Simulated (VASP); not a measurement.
# MnS (Fm-3m) in VASP: single point with PBE

Aim: the single point of MnS with PBE.

All numbers are computed with VASP 6.6.1; they aren't measurements. Logs are shortened: lines on timing, memory, paths and dates and some standing lists are left out, and cuts for length are marked.

## (1) The crystal as given

It takes space group Fm-3m (No. 225, cubic). The conventional cell has a = 4.688 Å, b = 4.688 Å, c = 4.688 Å, α = 90.00°, β = 90.00°, γ = 90.00°. Mn (site symmetry m-3m) is surrounded by 6 S at 2.34 Å. S (site symmetry m-3m) is surrounded by 6 Mn at 2.34 Å.

## (2) Single point, PBE

Input file INCAR:

```
SYSTEM = MnS
  ALGO = Fast
  EDIFF = 1E-7
  ENCUT = 520
  GGA = PE
  ISIF = 2
  ISMEAR = 0
  LASPH = .True.
  LCHARG = .False.
  LREAL = .False.
  LWAVE = .False.
  NBANDS = 16
  NELM = 80
  PREC = Accurate
  SIGMA = 0.05
```

Input file KPOINTS:

```
k-points
0
Gamma
  12 12 12
  0 0 0
```

Input file POSCAR:

```
MnS
1.0
    0.0000000000      2.3440500000      2.3440500000
    2.3440500000      0.0000000000      2.3440500000
    2.3440500000      2.3440500000      0.0000000000
Mn S
1 1
Direct
    0.0000000000      0.0000000000      0.0000000000
    0.5000000000      0.5000000000      0.5000000000
```

Potentials or basis: VASP PAW PBE potentials, release 64 (Mn_pv, S).

Started as:

```bash
cat potpaw_PBE.64/Mn_pv/POTCAR potpaw_PBE.64/S/POTCAR > POTCAR
mpirun -np 1 vasp_std > vasp.out
```

OUTCAR:

```text
SYSTEM = MnS
   EDIFF = 1E-7
   ENCUT = 520
   GGA = PE
   ISIF = 2
   ISMEAR = 0
   LASPH = .True.
   LREAL = .False.
   NELM = 80
   PREC = Accurate

 ion  position               nearest neighbor table
   1  0.000  0.000  0.000-   2 2.34   2 2.34   2 2.34   2 2.34   2 2.34   2 2.34
   2  0.500  0.500  0.500-   1 2.34   1 2.34   1 2.34   1 2.34   1 2.34   1 2.34

  LATTYP: Found a face centered cubic cell.
 ALAT       =     4.6881000000

  Lattice vectors:

 A1 = (   0.0000000000,   2.3440500000,   2.3440500000)
 A2 = (   2.3440500000,   0.0000000000,   2.3440500000)
 A3 = (   2.3440500000,   2.3440500000,   0.0000000000)

Analysis of symmetry for initial positions (statically):
=====================================================================
 Subroutine PRICEL returns:
 Original cell was already a primitive cell.

 Routine SETGRP: Setting up the symmetry group for a
 face centered cubic supercell.

 Subroutine GETGRP returns: Found 48 space group operations
 (whereof 48 operations were pure point group operations)
 out of a pool of 48 trial point group operations.

The static configuration has the point symmetry O_h .

Analysis of symmetry for dynamics (positions and initial velocities):
=====================================================================
 Subroutine PRICEL returns:
 Original cell was already a primitive cell.

 Routine SETGRP: Setting up the symmetry group for a
 face centered cubic supercell.

 Subroutine GETGRP returns: Found 48 space group operations
 (whereof 48 operations were pure point group operations)
 out of a pool of 48 trial point group operations.

The dynamic configuration has the point symmetry O_h .

 Subroutine INISYM returns: Found 48 space group operations
 (whereof 48 operations are pure point group operations),
 and found     1 'primitive' translations

----------------------------------------------------------------------------------------

                                     Primitive cell

  volume of cell :      25.7591

  direct lattice vectors                    reciprocal lattice vectors
     0.000000000  2.344050000  2.344050000    -0.213306030  0.213306030  0.213306030
     2.344050000  0.000000000  2.344050000     0.213306030 -0.213306030  0.213306030
     2.344050000  2.344050000  0.000000000     0.213306030  0.213306030 -0.213306030

  length of vectors
     3.314987301  3.314987301  3.314987301     0.369456882  0.369456882  0.369456882

  position of ions in fractional coordinates (direct lattice)
     0.000000000  0.000000000  0.000000000
     0.500000000  0.500000000  0.500000000

  ion indices of the primitive-cell ions
   primitive index   ion index
                 1           1
                 2           2

----------------------------------------------------------------------------------------

 KPOINTS: k-points

Automatic generation of k-mesh.
 Grid dimensions read from file:
 generate k-points for:   12   12   12

 Generating k-lattice:

  Cartesian coordinates                     Fractional coordinates (reciprocal lattice)
    -0.017775503  0.017775503  0.017775503     0.083333333  0.000000000  0.000000000
     0.017775503 -0.017775503  0.017775503     0.000000000  0.083333333  0.000000000
     0.017775503  0.017775503 -0.017775503     0.000000000  0.000000000  0.083333333

  Length of vectors
     0.030788073  0.030788073  0.030788073

  Shift w.r.t. Gamma in fractional coordinates (k-lattice)
     0.000000000  0.000000000  0.000000000

 Subroutine IBZKPT returns following result:
 ===========================================

 Found     72 irreducible k-points:

 Following reciprocal coordinates:
            Coordinates               Weight
  0.000000  0.000000  0.000000      1.000000
  0.083333  0.000000  0.000000      8.000000
  0.166667  0.000000  0.000000      8.000000
  0.250000  0.000000  0.000000      8.000000
  0.333333  0.000000  0.000000      8.000000
  0.416667  0.000000  0.000000      8.000000
[... 16 lines left out ...]
  0.500000  0.166667  0.000000     24.000000
 -0.416667  0.166667  0.000000     24.000000
 [... further k-points ...]
   k-points           NKPTS =     72   k-points in BZ     NKDIM =     72   number of bands    NBANDS=     16
   number of dos      NEDOS =    301   number of ions     NIONS =      2
   total plane-waves  NPLWV =  21952
   dimension x,y,z NGX =    28 NGY =   28 NGZ =   28
   dimension x,y,z NGXF=    56 NGYF=   56 NGZF=   56
   ions per type =               1   1
   NGX,Y,Z   is equivalent  to a cutoff of  14.04, 14.04, 14.04 a.u.
   NGXF,Y,Z  is equivalent  to a cutoff of  28.08, 28.08, 28.08 a.u.
 SYSTEM =  MnS
   PREC   = accura    normal or accurate (medium, high low for compatibility)
   ISTART =      0    job   : 0-new  1-cont  2-samecut
   ICHARG =      2    charge: 1-file 2-atom 10-const
   ISPIN  =      1    spin polarized calculation?
   LNONCOLLINEAR =      F non collinear calculations
   LSORBIT =      F    spin-orbit coupling
   LASPH  =      T    aspherical Exc in radial PAW
   ENCUT  =  520.0 eV  38.22 Ry    6.18 a.u.   6.16  6.16  6.16*2*pi/ulx,y,z
   NELM   =     80;   NELMIN=  2; NELMDL= -5     # of ELM steps
   EDIFF  = 0.1E-06   stopping-criterion for ELM
   LREAL  =      F    real-space projection
   EDIFFG = 0.1E-05   stopping-criterion for IOM
   NSW    =      0    number of steps for IOM
   IBRION =     -1    ionic relax: 0-MD 1-quasi-New 2-CG
   NFREE  =      0    steps in history (QN), initial steepest desc. (CG)
   ISIF   =      2    stress and relaxation
   ISYM   =      2    0-nonsym 1-usesym 2-fastsym
   POTIM  = 0.5000    time-step for ionic-motion
   TEBEG  =    0.0;   TEEND  =   0.0 temperature during run
   PSTRESS=    0.0 pullay stress
   NELECT =      19.0000    total number of electrons
   NUPDOWN=      -1.0000    fix difference up-down
   EMIN   =  10.00;   EMAX   =-10.00  energy-range for DOS
   EFERMI =   0.00;   METHOD = LEGACY
   ISMEAR =     0;   SIGMA  =   0.05  broadening in eV -4-tet -1-fermi 0-gaus
   EFERMI_NEDOS =   21; number of points for ismear=-14 and -15
   IALGO  =     68    algorithm
   IMIX   =      4    mixing-type and parameters
     AMIX     =   0.40;   BMIX     =  1.00
     AMIX_MAG =   1.60;   BMIX_MAG =  1.00
  volume/ion in A,a.u.               =      12.88        86.92
  Fermi-wavevector in a.u.,A,eV,Ry     =   1.479162  2.795211 29.768474  2.187921
  Thomas-Fermi vector in A             =   2.593354
   LORBIT       =      0    0 simple, 1 ext, 2 COOP (PROOUT), +10 PAW based schemes
   GGA     = PE    functional components
   LHFCALC =     F    Hartree Fock is set to
   AEXX    =    0.0000 exact exchange contribution
   IVDW    =     0    specifies the selected vdW correction
   LEPSILON=     F    determine dielectric tensor
   LRPA    =     F    only Hartree local field effects (RPA)
 non-spin polarized calculation
 RMM-DIIS sequential band-by-band and
 Gauss-broadening in eV      SIGMA  =   0.05
  energy-cutoff  :      520.00
  volume of cell :       25.76
 maximum number of plane-waves:       704
 NGX is ok and might be reduce to    28
   NGX = 13   NGY = 13   NGZ = 13

 number of electron      18.9999990 magnetization

 Free energy of the ion-electron system (eV)
  ---------------------------------------------------
  ext. energy  EPLUGINS =         0.00000000
  ---------------------------------------------------
  free energy    TOTEN  =       -12.82316730 eV

  energy without entropy =      -12.81021739  energy(sigma->0) =      -12.81669234

 E-fermi :  10.0473     XC(G=0): -12.3573

 val. band max:       10.0466027779   @ k =  -0.3333   0.4167   0.1667
 cond. band min:      10.0474448810   @ k =  -0.3333   0.5000   0.1667
 fundamental gap:      0.0008421031
 Fermi energy:        10.0472727809

 k-point     1 :       0.0000    0.0000    0.0000
  band No.  band energies     occupation
      1     -37.9032      2.00000
      2     -37.9032      2.00000
      3     -37.9032      2.00000
      4      -6.4730      2.00000
      5       8.2833      2.00000
      6       8.2833      2.00000
[... 8 lines left out ...]
     15      20.5047      0.00000
     16      20.5047      0.00000

 k-point     2 :       0.0833    0.0000    0.0000
  band No.  band energies     occupation
      1     -37.9062      2.00000
      2     -37.9036      2.00000
      3     -37.9036      2.00000
      4      -6.3658      2.00000
      5       7.2591      2.00000
      6       7.4301      2.00000
[... 8 lines left out ...]
     15      20.4644      0.00000
     16      20.4644      0.00000

 k-point     3 :       0.1667    0.0000    0.0000
  band No.  band energies     occupation
      1     -37.9143      2.00000
      2     -37.9047      2.00000
      3     -37.9047      2.00000
      4      -6.0539      2.00000
      5       5.8463      2.00000
      6       6.6054      2.00000
[... 8 lines left out ...]
     15      20.1108      0.00000
     16      20.1108      0.00000

 k-point     4 :       0.2500    0.0000    0.0000
  band No.  band energies     occupation
      1     -37.9253      2.00000
      2     -37.9061      2.00000
      3     -37.9061      2.00000
      4      -5.5702      2.00000
      5       4.3420      2.00000
      6       5.9345      2.00000
[... 8 lines left out ...]
     15      19.1256      0.00000
     16      19.9888      0.00000
[... 324 lines left out ...]
 k-point    22 :       0.4167    0.1667    0.0000
  band No.  band energies     occupation
      1     -37.9376      2.00000
      2     -37.9129      2.00000
      3     -37.9116      2.00000
      4      -4.6130      2.00000
      5       2.7647      2.00000
      6       4.8903      2.00000
[... 8 lines left out ...]
     15      19.2892      0.00000
     16      19.9742      0.00000

 k-point    23 :       0.5000    0.1667    0.0000
  band No.  band energies     occupation
      1     -37.9425      2.00000
      2     -37.9151      2.00000
      3     -37.9116      2.00000
      4      -4.2202      2.00000
      5       2.1271      2.00000
      6       4.6038      2.00000
[... 8 lines left out ...]
     15      18.6404      0.00000
     16      20.7435      0.00000

 k-point    24 :      -0.4167    0.1667    0.0000
  band No.  band energies     occupation
      1     -37.9429      2.00000
      2     -37.9166      2.00000
      3     -37.9106      2.00000
      4      -4.1461      2.00000
      5       2.0112      2.00000
      6       4.5594      2.00000
[... 8 lines left out ...]
     15      18.1105      0.00000
     16      21.2422      0.00000

 [... further k-points ...]
[... 5 lines left out ...]
  --------------------------------------------------------------------------------------
  -------------------------------------------------------------------------------------
  Total        0.0734381      0.0734381      0.0734381     -0.0000000      0.0000000      0.0000000
  in kB        4.5677396      4.5677396      4.5677396     -0.0000000      0.0000000      0.0000000
  external PRESSURE =       4.5677396 kB  Pullay stress =       0.0000000 kB

 VOLUME and BASIS-vectors are now :
 -----------------------------------------------------------------------------
  energy-cutoff  :      520.00
  volume of cell :       25.76
      direct lattice vectors                 reciprocal lattice vectors
     0.000000000  2.344050000  2.344050000    -0.213306030  0.213306030  0.213306030
     2.344050000  0.000000000  2.344050000     0.213306030 -0.213306030  0.213306030
     2.344050000  2.344050000  0.000000000     0.213306030  0.213306030 -0.213306030

 POSITION                                       TOTAL-FORCE (eV/Angst)
 -----------------------------------------------------------------------------------
      0.00000      0.00000      0.00000         0.000000      0.000000      0.000000
      2.34405      2.34405      2.34405        -0.000000      0.000000     -0.000000
 -----------------------------------------------------------------------------------
    total drift:                               -0.000000      0.000000      0.000000

  FREE ENERGIE OF THE ION-ELECTRON SYSTEM (eV)
  ---------------------------------------------------
  free  energy   TOTEN  =       -12.8231672960 eV

  energy  without entropy=      -12.8102173916  energy(sigma->0) =      -12.81669234
```

Run time: 78 s. Hardware: 1 thread of AMD EPYC 7R43 (Zen 3), shared host; peak memory 0.13 GiB.

What came out:

```yaml
Free_energy: -12.8232 eV
Pressure: 0.5 GPa
Band_gap_on_the_k_mesh: none (metal or under the smearing width)
```

Levels at points of the mesh, in eV from the Fermi level:
```
           k point  band 7  band 8  band 9  band 10  band 11  band 12
(0.00, 0.00, 0.00)   -1.76   -1.69   -1.69    -1.69    -1.52    -1.52
(0.50, 0.00, 0.00)   -5.01   -0.33   -0.33     0.15     3.37     3.37
(0.50, 0.50, 0.00)   -3.97   -3.11   -0.93     0.00     0.00     0.68
```

Caveat: the run has no spin polarisation; semilocal functionals often make such compounds metallic where correlation or magnetic order opens a gap, which also shifts bond lengths. With open d or f shells a metallic result of PBE can be an artefact of self-interaction; +U or a hybrid may open a gap.
